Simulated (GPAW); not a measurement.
# Li2O (Fm-3m) in GPAW: convergence with bands over plane waves of the response

Aim: find how far bands over plane waves of the response must go before the results for Li2O settle, at PBE. This setting moves, with any that are tied to it; all else stays.

All numbers are computed with GPAW 26.7.0; they aren't measurements. Logs are shortened: lines on timing, memory, paths and dates and some standing lists are left out, and cuts for length are marked. The log counts tension as positive stress, the text compression.

## Step 1: The crystal as given

Symmetry: Fm-3m, No. 225, cubic system. Conventional cell: a = 4.654 Å, b = 4.654 Å, c = 4.654 Å, α = 90.00°, β = 90.00°, γ = 90.00°. Around O (site symmetry m-3m) lie 8 Li at 2.02 Å. Li (site symmetry -43m) has 4 O at 2.02 Å as nearest neighbours.

The cell comes from a database or a generator and needn't be the stable form of this composition.

## Step 2: With bands over plane waves of the response 0.15

run.py reads:

```python
import json
import numpy as np
import spglib
from ase import Atoms
from ase.dft.bandgap import bandgap
from ase.io import read, write
from gpaw import GPAW, PW
from gpaw.response.g0w0 import G0W0

atoms = read('Li2O.cif')
cell, positions, numbers = spglib.find_primitive(
    (atoms.cell[:], atoms.get_scaled_positions(), atoms.numbers), symprec=1e-4)
atoms = Atoms(numbers, cell=cell, scaled_positions=positions, pbc=True)

calc = GPAW(mode=PW(650),
            xc='PBE',
            kpts={'size': (5, 5, 5), 'gamma': True},
            occupations={'name': 'fermi-dirac', 'width': 0.001},
            nbands=12,
            convergence={'density': 1e-06},
            maxiter=150,
            txt='gpaw.txt')
atoms.calc = calc
energy = atoms.get_potential_energy()
calc.write('gs.gpw')
write('result.traj', atoms)
print(f'Energy: {energy:.6f} eV')
print('Fermi level:', round(calc.get_fermi_level(), 4), 'eV')
print(f'Gap: {bandgap(calc)[0]:.4f} eV, direct: {bandgap(calc, direct=True)[0]:.4f} eV')

calc.diagonalize_full_hamiltonian(nbands=15)
calc.write('full.gpw', mode='all')

ibz = calc.get_ibz_k_points()
gap, vbm, cbm = bandgap(calc, output=None)
gap, direct, _ = bandgap(calc, direct=True, output=None)
gamma = int(np.abs(ibz).sum(1).argmin())
kpts = sorted({gamma, vbm[1], cbm[1], direct[1]})
gw = G0W0(calc='full.gpw',
          filename='gw',
          ecut=120,
          ecut_extrapolation=False,
          relbands=(-1, 1),
          kpts=kpts,
          integrate_gamma='WS',
          nbands=11,
          ppa=True)
gw.calculate()
results = {mode: {key: np.asarray(r[key]).tolist() for key in ['f', 'eps', 'vxc', 'exx', 'sigma', 'Z', 'qp', 'sigma_eskn']}
           for mode, r in gw.all_results.items()}
json.dump({'kpts': ibz[kpts].tolist(), 'results': results}, open('gw.json', 'w'))
for mode, r in results.items():
    f, qp = np.array(r['f']), np.array(r['qp'])
    print(mode, 'quasiparticle energies (eV):')
    print(qp.round(3))
    print(mode, 'gap:', round(qp[f < 0.5].min() - qp[f > 0.5].max(), 4), 'eV')
```

Li2O.cif reads:

```cif
data_Li2O
_cell_length_a 4.65370876
_cell_length_b 4.65370876
_cell_length_c 4.65370876
_cell_angle_alpha 90.00000000
_cell_angle_beta 90.00000000
_cell_angle_gamma 90.00000000
_space_group_name_H-M_alt 'Fm-3m'
_space_group_name_Hall '-F 4 2 3'
_space_group_IT_number 225
loop_
_space_group_symop_operation_xyz
'x,y,z'
'-x,-y,-z'
'-y,x,z'
'y,-x,-z'
'-x,-y,z'
'x,y,-z'
'y,-x,z'
'-y,x,-z'
'x,-y,-z'
'-x,y,z'
'-y,-x,-z'
'y,x,z'
'-x,y,-z'
'x,-y,z'
'y,x,-z'
'-y,-x,z'
'z,x,y'
'-z,-x,-y'
'z,-y,x'
'-z,y,-x'
'z,-x,-y'
'-z,x,y'
'z,y,-x'
'-z,-y,x'
'-z,x,-y'
'z,-x,y'
'-z,-y,-x'
'z,y,x'
'-z,-x,y'
'z,x,-y'
'-z,y,x'
'z,-y,-x'
'y,z,x'
'-y,-z,-x'
'x,z,-y'
'-x,-z,y'
'-y,z,-x'
'y,-z,x'
'-x,z,y'
'x,-z,-y'
'-y,-z,x'
'y,z,-x'
'-x,-z,-y'
'x,z,y'
'y,-z,-x'
'-y,z,x'
'x,-z,y'
'-x,z,-y'
'x,y+1/2,z+1/2'
'-x,-y+1/2,-z+1/2'
[... 63 lines left out ...]
'-z+1/2,-x,-y+1/2'
'z+1/2,-y,x+1/2'
'-z+1/2,y,-x+1/2'
'z+1/2,-x,-y+1/2'
'-z+1/2,x,y+1/2'
'z+1/2,y,-x+1/2'
'-z+1/2,-y,x+1/2'
'-z+1/2,x,-y+1/2'
'z+1/2,-x,y+1/2'
'-z+1/2,-y,-x+1/2'
'z+1/2,y,x+1/2'
'-z+1/2,-x,y+1/2'
'z+1/2,x,-y+1/2'
'-z+1/2,y,x+1/2'
'z+1/2,-y,-x+1/2'
'y+1/2,z,x+1/2'
'-y+1/2,-z,-x+1/2'
'x+1/2,z,-y+1/2'
'-x+1/2,-z,y+1/2'
'-y+1/2,z,-x+1/2'
'y+1/2,-z,x+1/2'
'-x+1/2,z,y+1/2'
'x+1/2,-z,-y+1/2'
'-y+1/2,-z,x+1/2'
'y+1/2,z,-x+1/2'
'-x+1/2,-z,-y+1/2'
'x+1/2,z,y+1/2'
'y+1/2,-z,-x+1/2'
'-y+1/2,z,x+1/2'
'x+1/2,-z,y+1/2'
'-x+1/2,z,-y+1/2'
'x+1/2,y+1/2,z'
'-x+1/2,-y+1/2,-z'
'-y+1/2,x+1/2,z'
'y+1/2,-x+1/2,-z'
'-x+1/2,-y+1/2,z'
'x+1/2,y+1/2,-z'
'y+1/2,-x+1/2,z'
'-y+1/2,x+1/2,-z'
'x+1/2,-y+1/2,-z'
'-x+1/2,y+1/2,z'
'-y+1/2,-x+1/2,-z'
'y+1/2,x+1/2,z'
'-x+1/2,y+1/2,-z'
'x+1/2,-y+1/2,z'
'y+1/2,x+1/2,-z'
'-y+1/2,-x+1/2,z'
'z+1/2,x+1/2,y'
'-z+1/2,-x+1/2,-y'
'z+1/2,-y+1/2,x'
'-z+1/2,y+1/2,-x'
'z+1/2,-x+1/2,-y'
'-z+1/2,x+1/2,y'
'z+1/2,y+1/2,-x'
'-z+1/2,-y+1/2,x'
'-z+1/2,x+1/2,-y'
'z+1/2,-x+1/2,y'
'-z+1/2,-y+1/2,-x'
'z+1/2,y+1/2,x'
'-z+1/2,-x+1/2,y'
'z+1/2,x+1/2,-y'
'-z+1/2,y+1/2,x'
'z+1/2,-y+1/2,-x'
'y+1/2,z+1/2,x'
'-y+1/2,-z+1/2,-x'
'x+1/2,z+1/2,-y'
'-x+1/2,-z+1/2,y'
'-y+1/2,z+1/2,-x'
'y+1/2,-z+1/2,x'
'-x+1/2,z+1/2,y'
'x+1/2,-z+1/2,-y'
'-y+1/2,-z+1/2,x'
'y+1/2,z+1/2,-x'
'-x+1/2,-z+1/2,-y'
'x+1/2,z+1/2,y'
'y+1/2,-z+1/2,-x'
'-y+1/2,z+1/2,x'
'x+1/2,-z+1/2,y'
'-x+1/2,z+1/2,-y'
loop_
_atom_site_label
_atom_site_type_symbol
_atom_site_symmetry_multiplicity
_atom_site_Wyckoff_symbol
_atom_site_fract_x
_atom_site_fract_y
_atom_site_fract_z
_atom_site_occupancy
O1 O 4 a 0.0000000000 0.0000000000 0.0000000000 1
Li1 Li 8 c 0.2500000000 0.7500000000 0.7500000000 1
```

Potentials or basis: GPAW PAW data sets (gpaw-data 1.2.1), pw.

Launch:

```sh
$ OMP_NUM_THREADS=1 python run.py
```

gpaw.txt:

```text
__  _  _
 | _ |_)|_||  |
 |__||  | ||/\| - 26.7.0

Input parameters:
  mode=PW(ecut=650.0),
  convergence={'density': 1e-06},
  kpts=MonkhorstPack(size=(5, 5, 5), gamma=True),
  maxiter=150,
  nbands=12,
  occupations=Occupations(name='fermi-dirac', width=0.001),
  xc=XC(name='PBE')

Diagonalizing LCAO Hamiltonian
Converting LCAO to pw mode

                  Li

           Li

       O

Atoms  # Å, Bohr magnetons
|   | symbol |        x |        y |        z |    initial magnetic moments |
|---|--------|----------|----------|----------|-----------------------------|
| 0 |      O | 0.000000 | 0.000000 | 0.000000 | ( 0.0000,  0.0000,  0.0000) |
| 1 |     Li | 1.163427 | 1.163427 | 1.163427 | ( 0.0000,  0.0000,  0.0000) |
| 2 |     Li | 3.490282 | 3.490282 | 3.490282 | ( 0.0000,  0.0000,  0.0000) |

Unit cell  # Å
| periodic |        x |        y |        z |  lengths |    angles |
|----------|----------|----------|----------|----------|-----------|
|      yes | 0.000000 | 2.326854 | 2.326854 | 3.290669 | 60.000000 |
|      yes | 2.326854 | 0.000000 | 2.326854 | 3.290669 | 60.000000 |
|      yes | 2.326854 | 2.326854 | 0.000000 | 3.290669 | 60.000000 |

Number of symmetries: 48
Symmetry operations  # r_c * U_cc + t_c -> r_c
|    | kind |            matrix            |
|----|------|------------------------------|
|  0 |  σ   |  1, 0, 0,  1, 0,-1,  1,-1, 0 |
|  1 |  C2  |  1, 0, 0,  1,-1, 0,  1, 0,-1 |
|  2 |  E   |  1, 0, 0,  0, 1, 0,  0, 0, 1 |
|  3 |  σ   |  1, 0, 0,  0, 0, 1,  0, 1, 0 |
|  4 |  C4  |  1, 0,-1,  1, 0, 0,  1,-1, 0 |
|  5 |  S6  |  1, 0,-1,  1,-1, 0,  1, 0, 0 |
|  6 |  σ   |  1, 0,-1,  0, 1,-1,  0, 0,-1 |
|  7 |  C3  |  1, 0,-1,  0, 0,-1,  0, 1,-1 |
|  8 |  S6  |  1,-1, 0,  1, 0, 0,  1, 0,-1 |
|  9 |  C4  |  1,-1, 0,  1, 0,-1,  1, 0, 0 |
| 10 |  C3  |  1,-1, 0,  0,-1, 1,  0,-1, 0 |
| 11 |  σ   |  1,-1, 0,  0,-1, 0,  0,-1, 1 |
| 12 |  σ   |  0, 1, 0,  1, 0, 0,  0, 0, 1 |
| 13 |  C4  |  0, 1, 0,  0, 1,-1, -1, 1, 0 |
| 14 |  C3  |  0, 1, 0,  0, 0, 1,  1, 0, 0 |
| 15 |  S6  |  0, 1, 0, -1, 1, 0,  0, 1,-1 |
| 16 |  C2  |  0, 1,-1,  1, 0,-1,  0, 0,-1 |
| 17 |  σ   |  0, 1,-1,  0, 1, 0, -1, 1, 0 |
| 18 |  S4  |  0, 1,-1,  0, 0,-1,  1, 0,-1 |
| 19 |  C4  |  0, 1,-1, -1, 1, 0,  0, 1, 0 |
| 20 |  C3  |  0, 0, 1,  1, 0, 0,  0, 1, 0 |
| 21 |  σ   |  0, 0, 1,  0, 1, 0,  1, 0, 0 |
| 22 |  S6  |  0, 0, 1,  0,-1, 1, -1, 0, 1 |
| 23 |  C4  |  0, 0, 1, -1, 0, 1,  0,-1, 1 |
| 24 |  S4  |  0, 0,-1,  1, 0,-1,  0, 1,-1 |
| 25 |  C3  |  0, 0,-1,  0, 1,-1,  1, 0,-1 |
| 26 |  C2  |  0, 0,-1,  0,-1, 0, -1, 0, 0 |
| 27 |  S6  |  0, 0,-1, -1, 0, 0,  0,-1, 0 |
| 28 |  S4  |  0,-1, 1,  1,-1, 0,  0,-1, 0 |
| 29 |  C4  |  0,-1, 1,  0, 0, 1, -1, 0, 1 |
| 30 |  C2  |  0,-1, 1,  0,-1, 0,  1,-1, 0 |
| 31 |  σ   |  0,-1, 1, -1, 0, 1,  0, 0, 1 |
| 32 |  C3  |  0,-1, 0,  1,-1, 0,  0,-1, 1 |
| 33 |  S6  |  0,-1, 0,  0, 0,-1, -1, 0, 0 |
| 34 |  S4  |  0,-1, 0,  0,-1, 1,  1,-1, 0 |
| 35 |  C2  |  0,-1, 0, -1, 0, 0,  0, 0,-1 |
| 36 |  C2  | -1, 1, 0,  0, 1, 0,  0, 1,-1 |
| 37 |  S6  | -1, 1, 0,  0, 1,-1,  0, 1, 0 |
| 38 |  S4  | -1, 1, 0, -1, 0, 1, -1, 0, 0 |
| 39 |  C3  | -1, 1, 0, -1, 0, 0, -1, 0, 1 |
| 40 |  S6  | -1, 0, 1,  0, 0, 1,  0,-1, 1 |
| 41 |  C2  | -1, 0, 1,  0,-1, 1,  0, 0, 1 |
| 42 |  C3  | -1, 0, 1, -1, 1, 0, -1, 0, 0 |
| 43 |  S4  | -1, 0, 1, -1, 0, 0, -1, 1, 0 |
| 44 |  C2  | -1, 0, 0,  0, 0,-1,  0,-1, 0 |
| 45 |  i   | -1, 0, 0,  0,-1, 0,  0, 0,-1 |
| 46 |  σ   | -1, 0, 0, -1, 1, 0, -1, 0, 1 |
| 47 |  C2  | -1, 0, 0, -1, 0, 1, -1, 1, 0 |

BZ-sampling:
  Number of BZ points: 125
  Number of IBZ points: 10

  Monkhorst-Pack size: [5, 5, 5]
  Monkhorst-Pack shift: [0, 0, 0]

K-points  # in reciprocal-cell coordinates
|   |                                coordinates |     weight |
|---|--------------------------------------------|------------|
| 0 | (  0.00000000,   0.00000000,   0.00000000) | 0.00800000 |
| 1 | (  0.20000000,   0.20000000,   0.00000000) | 0.04800000 |
| 2 | (  0.20000000,   0.20000000,   0.20000000) | 0.06400000 |
| 3 | (  0.40000000,   0.20000000,  -0.20000000) | 0.19200000 |
| 4 | (  0.40000000,   0.20000000,   0.20000000) | 0.09600000 |
| 5 | (  0.40000000,   0.40000000,  -0.40000000) | 0.19200000 |
| 6 | (  0.40000000,   0.40000000,  -0.20000000) | 0.09600000 |
| 7 | (  0.40000000,   0.40000000,   0.00000000) | 0.04800000 |
| 8 | (  0.40000000,   0.40000000,   0.20000000) | 0.19200000 |
| 9 | (  0.40000000,   0.40000000,   0.40000000) | 0.06400000 |

Plane wave coefficients: 962
Cutoff: 650.0 eV

Spin-components: 1 (collinear spins)
Bands:           12
Projectors:      11
Spin-degeneracy: 2
Datatype:        complex128

Parallelization:
  kpt:    1
  domain: 1
  band:   1

Density:
  Valence electrons: 8.0
  Components: 1
  Grid points: [20 20 20]
  Charge: 0.0  # |e|

Potential:
  Grid points: [20 20 20]

species:
  O:
    name:    Oxygen
    Z:       8.0
    valence: 6
    core:    2
    charge:  0.0  # [|e|]
    compensation charges:
      type: gauss
      rc: 0.21  # [Å]
      lmax: 2
    cutoffs:
      filter: 1.17  # [Å]
      core: 0.83  # [Å]
    projectors
    | kind |    occ | energy [eV] | rcut [Å] |
    |------|--------|-------------|----------|
    |   2s |  2.000 |     -23.961 |    0.688 |
    |   2p |  4.000 |      -9.029 |    0.598 |
    |    s |        |       3.251 |    0.688 |
    |    p |        |      18.182 |    0.598 |
    |    d |        |       0.000 |    0.619 |

    Using partial waves for O as LCAO basis

  Li:
    name:    Lithium
    Z:       3.0
    valence: 1
    core:    2
    charge:  0.0  # [|e|]
    compensation charges:
      type: gauss
      rc: 0.33  # [Å]
      lmax: 2
    cutoffs:
      filter: 1.91  # [Å]
      core: 2.55  # [Å]
    projectors
    | kind |    occ | energy [eV] | rcut [Å] |
    |------|--------|-------------|----------|
    |   2s |  1.000 |      -2.874 |    1.058 |
    |   2p |  0.000 |      -1.090 |    1.058 |
    |    s |        |      24.337 |    1.058 |

    Using partial waves for Li as LCAO basis

Reference energy: -2446.427942  # eV

eigensolver:
  PPCG
  Converge bands: occupied
  niter=2

density mixing:
  MSR1-Mixer
  Pratt-step length: 0.05
  Maximum mixing coefficient: 0.75
  Old densities: 10
  SVD Regularization: 0.005
  Good broyden scale: 1.0
  Trust region scale: 1.0
  Backstep threshold: 4.0
  History deletion threshold: 6.0
  Fourier metric: weight=20.0, sigma=0.015

occupation numbers:
  Fermi-Dirac:
    width: 0.0010  # eV

poisson solver:
  ecut: 5200.0  # eV

xc functional:
  name: PBE with 2 nearest neighbor stencil

convergence criteria:
- Maximum integral of absolute [dens]ity change: 1e-06 electrons / valence electron
- Maximum [total energy] change in last 3 cyles: 0.0005 eV / valence electron
- Maximum integral of absolute [eigenst]ate change: 4e-08 eV^2 / valence electron
maximum number of iterations: 150

SCF iterations
|iter     | |      energy | eigst |  dens |
|---------|-|-------------|-------|-------|
|iter:   1| |  -15.221479 | -0.24 |       |
|iter:   2| |  -14.996164 | -2.60 | -0.75 |
|iter:   3| |  -14.399698 | -1.65 | -0.80 |
|iter:   4| |  -14.396751 | -3.18 | -1.24 |
|iter:   5| |  -14.403927 | -3.09 | -1.50 |
|iter:   6| |  -14.404048 | -5.64 | -2.60 |
|iter:   7| |  -14.404082c| -5.87 | -2.94 |
|iter:   8| |  -14.404082c| -8.38c| -4.25 |
|iter:   9| |  -14.404082c| -7.48c| -4.64 |
|iter:  10| |  -14.404082c| -8.70c| -5.95 |
|iter:  11| |  -14.404082c| -9.88c| -6.34c|

Converged in 11 steps
Energy contributions relative to reference atoms: (reference = -2446.427942)

Energy contributions:
  Kinetic:          15.761042
  Coulomb:         -14.406412
  Zero:              0.193307
  External:          0.000000
  Xc:              -15.952019
  Entropy:          -0.000000
  Spinorbit:         0.000000
  ----------------------------
  Free energy:     -14.404082
  Extrapolated:    -14.404082

dipole moment: (-13.053648, -13.053648, -13.053648)  # |e|*Ang

Fermi level: 2.825
Eigenvalues  # (at kpt = [0.000, 0.000, 0.000])
| band index |      eig [eV] | occ [0-2] |
|------------|---------------|-----------|
|          0 |       -14.198 |     2.000 |
|          1 |         1.237 |     2.000 |
|          2 |         1.238 |     2.000 |
|          3 |         1.238 |     2.000 |
|          4 |         6.327 |     0.000 |
|          5 |        13.067 |     0.000 |
|          6 |        13.067 |     0.000 |
|          7 |        13.067 |     0.000 |
|          8 |        20.116 |     0.000 |
|          9 |        20.116 |     0.000 |
|         10 |        20.116 |     0.000 |
|         11 |        28.497 |     0.000 |

Gap: 5.090 eV
Transition (v -> c):
  (s=0, k=0, n=3, [0.00, 0.00, 0.00]) -> (s=0, k=0, n=4, [0.00, 0.00, 0.00])
No difference between direct/indirect transitions
# Writing to gs.gpw (mode='')

Matrix size: 962x962
# Writing to full.gpw (mode='all')
```

It took 18 s on 1 thread of AMD EPYC 7B13 (Zen 3), shared host; peak memory 0.28 GiB.

Results:

```yaml
Free_energy: -14.4041 eV
Band_gap_on_the_k_mesh_mean-field_level: 5.09 eV, direct
Quasiparticle_gap: 7.29 eV
Least_direct_quasiparticle_gap: 7.29 eV
```

(Continued in part 2 of 2.)
